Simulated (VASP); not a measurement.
A run of VASP 6.6.1 is set up as follows.

File run.py:

```python
from ase import Atoms
from ase.calculators.vasp import Vasp
from ase.dft.bandgap import bandgap

atoms = Atoms(
    ['Ta', 'Se', 'Se'],
    cell=[[3.5098476785, 0.0, 0.0], [-1.7549238393, 3.039617253, 0.0], [0.0, 0.0, 6.59959885]],
    scaled_positions=[[0.0, 0.0, 0.0], [0.3333333333, 0.6666666667, 0.24660727], [0.6666666667, 0.3333333333, 0.75339273]],
    pbc=True,
)
calc = Vasp(
    directory='calc',
    xc='pbesol',
    pp='PBE',
    setups='minimal',
    prec='Accurate',
    encut=500,
    ediff=1e-06,
    ismear=0,
    sigma=0.05,
    lreal=False,
    lasph=True,
    nelm=100,
    algo='Normal',
    isif=2,
    lwave=False,
    lcharg=False,
    kpts=[9, 9, 4],
    gamma=True,
    nbands=16,
)
atoms.calc = calc

print('energy (eV):', atoms.get_potential_energy())
print('free energy (eV):', atoms.get_potential_energy(force_consistent=True))
print('forces (eV/A):')
print(atoms.get_forces())
print('stress (eV/A^3, Voigt):', atoms.get_stress())
print('Fermi level (eV):', calc.get_fermi_level())
gap, top, bottom = bandgap(calc)
print('band gap (eV):', gap, 'from (spin, k, band)', top, 'to', bottom)
```

Potentials or basis: VASP PAW PBE potentials, release 64 (Ta, Se).

Launch:

```bash
$ python run.py
```

**Question.** Predict the largest force.

**Answer.** 0.015 eV/Å.

**Question.** Estimate the pressure.

**Answer.** -2.9 GPa.

**Question.** Estimate the band gap on the k mesh.

**Answer.** None (metal or under the smearing width).

Stress tensor (GPa, compression positive):
```
-3.77  0.00  0.00
 0.00 -3.77  0.00
 0.00  0.00 -1.01
```

Caveat: the PAW data sets were made with another functional, which shifts forces and pressure a little; this functional lacks dispersion, which binds the layers, so the pressure and a relaxed spacing across them are unreliable. Spin-orbit coupling is left out, which matters for the levels of Ta.

Time and hardware: the PBEsol single point behind this (3 atoms in its input) took 53 s (wall time) on one MPI rank of Intel Xeon Platinum 8375C (Ice Lake). The host was shared with other jobs.
